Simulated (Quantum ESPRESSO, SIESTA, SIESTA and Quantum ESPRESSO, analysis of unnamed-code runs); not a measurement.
**Levels of V_Sr in SrCl2 (Fm-3m), rung by rung (SIESTA and Quantum ESPRESSO)**

Question: at which Fermi levels does V_Sr in SrCl2 (Fm-3m) change its charge, and how much of the answer depends on the basis, the mesh and the program? The model is a cell of 54 host atoms with 1 Sr taken out.

Main program and level: SIESTA and Quantum ESPRESSO; SIESTA numerical-orbital DFT, PBEsol, DZP basis, PseudoDojo 0.4.1 potentials converted to PSML; charged supercells in a uniform background, point-charge correction with alignment at far sites.

### 1. Set-up

The cell holds 53 atoms: 17 Sr and 36 Cl. Its edges and angles: a = 9.867 Å, b = 14.801 Å, c = 14.801 Å, α = 60.0°, β = 60.0°, γ = 60.0°. It derives from SrCl2 (space group Fm-3m). Nearest the centre at fractional (0.500, 0.333, 0.667): Cl14 at 3.02 Å, Cl42 at 3.02 Å, Cl32 at 3.02 Å, Cl8 at 3.02 Å, Cl36 at 3.02 Å, Cl18 at 3.02 Å, Cl5 at 3.02 Å, Cl44 at 3.02 Å.

Structure file:

```
CELL_PARAMETERS angstrom
0.00010 6.97718 6.97718
10.46577 0.00014 10.46577
10.46577 10.46577 0.00014
ATOMIC_POSITIONS crystal
Sr 0.00000 0.00000 0.00000
Cl 0.37500 0.25000 0.25000
Cl 0.12500 0.08333 0.08333
Sr 0.00000 0.00000 0.33333
Cl 0.37500 0.25000 0.58333
Cl 0.12500 0.08333 0.41667
Sr 0.00000 0.00000 0.66667
Cl 0.37500 0.25000 0.91667
Cl 0.12500 0.08333 0.75000
Sr 0.00000 0.33333 0.00000
Cl 0.37500 0.58333 0.25000
Cl 0.12500 0.41667 0.08333
Sr 0.00000 0.33333 0.33333
Cl 0.37500 0.58333 0.58333
Cl 0.12500 0.41667 0.41667
Sr 0.00000 0.33333 0.66667
Cl 0.37500 0.58333 0.91667
Cl 0.12500 0.41667 0.75000
Sr 0.00000 0.66667 0.00000
Cl 0.37500 0.91667 0.25000
Cl 0.12500 0.75000 0.08333
Sr 0.00000 0.66667 0.33333
Cl 0.37500 0.91667 0.58333
Cl 0.12500 0.75000 0.41667
Sr 0.00000 0.66667 0.66667
Cl 0.37500 0.91667 0.91667
Cl 0.12500 0.75000 0.75000
Sr 0.50000 0.00000 0.00000
Cl 0.87500 0.25000 0.25000
Cl 0.62500 0.08333 0.08333
Sr 0.50000 0.00000 0.33333
Cl 0.87500 0.25000 0.58333
Cl 0.62500 0.08333 0.41667
Sr 0.50000 0.00000 0.66667
Cl 0.87500 0.25000 0.91667
Cl 0.62500 0.08333 0.75000
Sr 0.50000 0.33333 0.00000
Cl 0.87500 0.58333 0.25000
Cl 0.62500 0.41667 0.08333
Sr 0.50000 0.33333 0.33333
Cl 0.87500 0.58333 0.58333
Cl 0.62500 0.41667 0.41667
Cl 0.87500 0.58333 0.91667
Cl 0.62500 0.41667 0.75000
Sr 0.50000 0.66667 0.00000
Cl 0.87500 0.91667 0.25000
Cl 0.62500 0.75000 0.08333
Sr 0.50000 0.66667 0.33333
Cl 0.87500 0.91667 0.58333
Cl 0.62500 0.75000 0.41667
Sr 0.50000 0.66667 0.66667
Cl 0.87500 0.91667 0.91667
Cl 0.62500 0.75000 0.75000
```

The host's dielectric constants go in as inputs: 3.02 for the electrons alone, 7.83 with the ions, from a response run on this crystal (DFPT, PBEsol, Quantum ESPRESSO) at that run's own cell.

The cell's shortest repeat is 9.9 Å.

The primitive cell was relaxed at this level beforehand, to 84.91 Å³.

The defect-free supercell was relaxed beforehand, from displaced atoms: they ended at most 0.01 Å from the sites they started about, so the symmetric structure holds.

### 2. Band edges

Levels are counted from the valence top, which comes from the unit cell, dense mesh; the energy of the host comes from the defect-free supercell at the defects' own k-points, so that the host's part of the sampling error cancels.

The input, host.fdf:

```
SystemName                      SrCl2
SystemLabel                     host
NumberOfSpecies                 2
NumberOfAtoms                   3
%block ChemicalSpeciesLabel
  1   38 Sr
  2   17 Cl
%endblock ChemicalSpeciesLabel
LatticeConstant                 1.0 Ang
%block LatticeVectors
     0.000048000     3.488589000     3.488589000
     3.488589000     0.000048000     3.488589000
     3.488589000     3.488589000     0.000048000
%endblock LatticeVectors
AtomicCoordinatesFormat         Fractional
%block AtomicCoordinatesAndAtomicSpecies
     0.000000000     0.000000000     0.000000000  1
     0.750000358     0.750000358     0.750000358  2
     0.249999642     0.249999642     0.249999642  2
%endblock AtomicCoordinatesAndAtomicSpecies
%block kgrid.MonkhorstPack
    8   0   0  0.00
    0   8   0  0.00
    0   0   8  0.00
%endblock kgrid.MonkhorstPack
XC.Functional                   GGA
XC.Authors                      PBEsol
PAO.BasisSize                   DZP
PAO.EnergyShift                 0.005 Ry
Mesh.Cutoff                     300 Ry
OccupationFunction              FD
ElectronicTemperature           0.01 eV
MaxSCFIterations                150
SCF.MustConverge                true
SCF.Mixer.Method                Pulay
SCF.Mixer.Weight                0.2
SCF.Mixer.History               10
SCF.DM.Tolerance                1.0e-4
SCF.H.Tolerance                 1.0e-3 eV
WriteForces                     true
Charge.Mulliken                 end
```

On the command line:

```
$ OMP_NUM_THREADS=1 siesta host.fdf > host.out
```

Log:

```text
Version         : 5.4.2

                           ***********************
                           *  WELCOME TO SIESTA  *
                           ***********************

[...]
reinit: Reading from file host.fdf

reinit: -----------------------------------------------------------------------
reinit: System Name: SrCl2
reinit: -----------------------------------------------------------------------
reinit: System Label: host
reinit: -----------------------------------------------------------------------

initatom: Reading input for the pseudopotentials and atomic orbitals ----------
Species number:   1 Atomic number:   38 Label: Sr
Species number:   2 Atomic number:   17 Label: Cl

[... pseudopotential checks and orbital generation ...]

prinput: Basis input

PAO.BasisType split

%block ChemicalSpeciesLabel
    1   38 Sr                      # Species index, atomic number, species label
    2   17 Cl                      # Species index, atomic number, species label
%endblock ChemicalSpeciesLabel

%block PAO.Basis                 # Define Basis set
# WARNING: This information might be incomplete!
[...]
(Free)E + p*V (eV/cell)    -1826.6195
Target enthalpy (eV/cell)    -1826.6134
[...]
siesta: Final energy (eV):
siesta:  Band Struct. =    -401.958004
siesta:       Kinetic =     553.302262
siesta:       Hartree =     313.678036
siesta:         Exch. =    -430.834814
siesta:         Corr. =     -38.722602
siesta:   Exch.-corr. =    -469.557416
siesta:  Ion-electron =   -1199.000150
siesta:       Ion-ion =   -1025.036139
siesta:         Total =   -1826.613407
siesta:         Fermi =      -3.149620
[...]
siesta: Stress tensor (static) (eV/Ang**3):
siesta:     0.000072   -0.000003   -0.000003
siesta:    -0.000003    0.000072   -0.000003
siesta:    -0.000003   -0.000003    0.000072
[...]
siesta: Cell volume =         84.912270 Ang**3
[...]
siesta: Pressure (static):
siesta:                Solid            Molecule  Units
siesta:          -0.00000078         -0.00000080  Ry/Bohr**3
siesta:          -0.00007182         -0.00007339  eV/Ang**3
siesta:          -0.11506904         -0.11757839  kBar
[...]
mulliken: Qtot =       24.000

Mulliken Atomic Populations:
Atom #   charge [q] valence [e]  Species
     1     0.988251    9.011749  Sr
     2    -0.494126    7.494126  Cl
     3    -0.494126    7.494126  Cl
 Total    -0.000000

Job completed
```

Elapsed: 10 s, on 1 MPI rank of Arm Neoverse V1, shared host; peak memory 0.21 GiB.

The gap at this level is 5.00 eV.

Test of the sampling: at one point at (¼, ¼, ¼) the host's energy lies under 1 meV an atom below its value on the primitive cell's dense mesh, close enough for the relaxations.

[end of part 1 of 6]

[Logs are printed without paths, hosts, clocks, repeated set-up lines and the standing remarks that a program may print on its own settings, such as how far it seeks lower states.]

[Hosts, paths, dates, database ids (printed as entryN), source tags and the programs' standing remarks are cut or masked in the printed files.]

[For some hosts the program warned that the k-mesh of the response run may be too coarse for force constants and the static dielectric constant; such warnings are not shown here.]

[Charge tables in the logs are Mulliken or Hirshfeld populations, whose sizes and signs can differ; where basis functions stand at a vacancy, SIESTA counts their charge against the missing atom's valence.]

[In relaxation paths of CP2K, step 0 can be the structure after the first move, since the trajectory file begins there, and the last row can be the final structure solved once more.]

[This study's Quantum ESPRESSO runs used version 7.5.]
